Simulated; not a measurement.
## A run on AlNi$_{2}$ that went wrong

The input below was meant for crystalline AlNi$_{2}$, with PBE, plane waves and PAW.

```yaml
crystal:
  lattice:
    - [7.5097803272, 0.0, 0.0]
    - [-3.7548901636, 6.5036605402, 0.0]
    - [0.0, 0.0, 9.2677097077]
  atoms:
    - { symbol: Al, position: [0.3333333333, 0.6666666667, 0.18987406] }
    - { symbol: Al, position: [0.6666666667, 0.3333333333, 0.81012594] }
    - { symbol: Ni, position: [0.3333333333, 0.6666666667, 0.68511004] }
    - { symbol: Ni, position: [0.6666666667, 0.3333333333, 0.31488996] }
    - { symbol: Ni, position: [0.0, 0.0, 0.5] }
    - { symbol: Ni, position: [0.0, 0.0, 0.0] }
basis:
  ecutwfc: 420
kpoints:
  mp_grid: { grid: [3, 3, 2] }
hamiltonian:
  xc: pbe
scf:
  occupations: { method: gaussian, width: 0.1 }
  max_iter: 73
output:
  forces: true
  stress: true
  eigenvalues: true
```

Command:

```bash
dft run input.yaml --threads 1 --pin off --max-ram 2560MiB --backend cpu --events-out ev --progress --plain --runs-dir out
```

From the log (HF is the Harris–Foulkes energy, dr2 the density residual in eV):

```text
Pseudopotential: Al, paw, valence charge 3, recommended cutoff 420 eV (normal)
Pseudopotential: Ni, paw, valence charge 18, recommended cutoff 420 eV (normal)
Crystal: 6 atoms, lattice volume = 452.645 Å³
Basis set: ecut = 420 eV, 8887 PW (Γ), exchange–correlation on 108×108×128 points (8 copies of the dense FFT grid, shifted against one another)
Bands: 47, of which v1, the nominal top of the filled ones, is band 39 counted from 1 (38 counted from 0)
Symmetry: 12 space group operations
Space group: P-3m1 (ITA 164), of the structure as read, at distance tolerance 7.7e-5 Å
k-points: 6 of 18
Initial density: superposition of atomic densities, corrected by the library's trained network
SCF iter   1: HF=-24411.231309 eV  Δρ=3.91e-2  dr2=7.31e0
SCF iter   2: HF=-24410.639911 eV  Δρ=3.04e-2  dr2=2.68e0
SCF iter   3: HF=-24410.814309 eV  Δρ=3.20e-2  dr2=4.19e0
SCF iter   4: HF=-24410.819516 eV  Δρ=1.03e-2  dr2=3.65e-1
   ...
SCF iter  21: HF=-24410.859781 eV  Δρ=5.92e-6  dr2=1.79e-7
SCF iter  22: HF=-24410.859781 eV  Δρ=6.24e-6  dr2=2.21e-7
SCF iter  23: F=-24410.859781 eV  HF=-24410.859781 eV  Δρ=3.70e-6  dr2=3.38e-8
SCF 1 converged in 23 iterations: F = -24410.859781 eV  dr2 = 3.38e-8
SCF converged after 23 iterations
Free energy (F): -24410.859781 eV
E sigma→0 (E₀):  -24410.679316 eV
Entropy (-TS):   -0.360932 eV (-60.155 meV/atom)
Fermi energy:    -0.884605 eV
--- Forces (eV/Å), atoms counted from 1 ---
  atom   1  Al     0.00000000    -0.00000000     0.07682077
  atom   2  Al    -0.00000000     0.00000000    -0.07682077
  atom   3  Ni    -0.00000000    -0.00000000     0.02775374
  atom   4  Ni    -0.00000000     0.00000000    -0.02775374
  atom   5  Ni     0.00000000    -0.00000000     0.00000000
  atom   6  Ni     0.00000000     0.00000000     0.00000000
--- Stress (GPa, compression-positive) ---
       -2.566191       0.000000      -0.000000
       -0.000000      -2.566191       0.000000
       -0.000000       0.000000      -2.353619
  P = ⅓ Tr σ = -2.4953 GPa (-24.953 kbar)
```

Question: The run converged, but its numbers aren't those of the intended crystal and state. Why?

Answer: The fault is lattice vectors in bohr read as angstrom. Every length is 1.89 times too long, so the atoms are nearly free. The cure is the vectors in angstrom.

Mended input, as a difference (which also takes the mesh and iteration limit of the reference run):

```diff
 crystal:
   lattice:
-    - [7.5097803272, 0.0, 0.0]
-    - [-3.7548901636, 6.5036605402, 0.0]
-    - [0.0, 0.0, 9.2677097077]
+    - [3.9740030242, 0.0, 0.0]
+    - [-1.9870015121, 3.4415875737, 0.0]
+    - [0.0, 0.0, 4.90425882]
 kpoints:
-  mp_grid: { grid: [3, 3, 2] }
+  mp_grid: { grid: [12, 12, 8] }
 scf:
-  max_iter: 73
```

The mended run converges, with a largest force of 0.059 eV/Å, a pressure of 7.18 GPa. The faulty run's energy lay 4.35 eV per atom higher.

Time of the mended run: 31 s on 1 thread of Intel(R) Xeon(R) Processor @ 2.70GHz, on a shared host, peak memory 0.56 GiB.